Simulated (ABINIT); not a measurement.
Crystal: LiAg.

```
CELL_PARAMETERS angstrom
3.16800 0.00000 0.00000
0.00000 3.16800 0.00000
0.00000 0.00000 3.16800
ATOMIC_POSITIONS crystal
Ag 0.50000 0.50000 0.50000
Li 0.00000 0.00000 0.00000
```

| Item | Value |
| --- | --- |
| Program | ABINIT 10.8.3 (patched build) |
| Task | single point |
| Functional | PBE |
| Potentials or basis | JTH PAW PBE v2.0 |
| Cutoff | 463 eV |
| k mesh | 8 × 8 × 8 |
| Occupations | fermi-dirac, width 0.05 eV |
| Spin | no spin polarisation |

On this cell: pressure 0.2 GPa; largest force zero by symmetry; band gap on the k mesh none (metal or under the smearing width).

The same run follows on a disturbed copy (atoms moved at random, drawn with an rms of 0.05 Å):

```
CELL_PARAMETERS angstrom
3.16800 0.00000 0.00000
0.00000 3.16800 0.00000
0.00000 0.00000 3.16800
ATOMIC_POSITIONS crystal
Ag 0.48693 0.50256 0.49124
Li 0.01871 0.00811 0.02111
```

Task: What does the disturbed cell give?

Result: The energy (extrapolated to zero smearing) moves by +11.6 meV/atom; pressure 0.5 GPa; largest force 0.339 eV/Å; band gap on the k mesh none (metal or under the smearing width).

Forces on the atoms (eV/Å):
```
Ag   0.245  0.044  0.230
Li  -0.245 -0.044 -0.230
```

Stress tensor (GPa, compression positive):
```
0.40 0.05 0.27
0.05 0.60 0.05
0.27 0.05 0.42
```

Of two timed runs behind this (PBE single point; inputs of 2 atoms), the shorter took 8.6 s of wall time and the longer 45 s, on one thread of Arm Neoverse V1. Launch command: `abinit run.abi > log 2>&1`. The hosts were shared, so the times are rough.
